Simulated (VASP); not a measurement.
Mg2Ge: equation of state with PBEsol

Crystal: Mg2Ge.

```
Ge Mg
1.0
     0.00000    3.18900    3.18900
     3.18900    0.00000    3.18900
     3.18900    3.18900    0.00000
Ge Mg
1 2
Cartesian
  0.0000 0.0000 0.0000
  4.7835 4.7835 4.7835
  1.5945 1.5945 1.5945
```

* Program: VASP 6.6.1
* Task: equation of state
* Functional: PBEsol
* Potentials or basis: VASP PAW PBE potentials, release 64 (Ge_d, Mg)
* Cutoff: 520 eV
* k mesh: 7 × 7 × 7
* Occupations: fermi-dirac, width 0.05 eV
* Spin: no spin polarisation

* Equilibrium volume: 21.44 Å³/atom
* Bulk modulus: 53 GPa
* Pressure derivative of the bulk modulus: 4.1

Energy against volume, from the lowest point:
| volume (Å³/atom) | energy (meV/atom) |
| --- | --- |
| 20.324 | 10.28 |
| 20.756 | 3.55 |
| 21.188 | 0.23 |
| 21.621 | 0.00 |
| 22.053 | 2.55 |
| 22.486 | 7.62 |
| 22.918 | 14.94 |

All runs of the series together: 91 s on 1 thread of Intel(R) Xeon(R) 6975P-C (Granite Rapids), with other jobs on the host.

Caveat: the PAW data sets were made with another functional, which shifts forces and pressure a little.
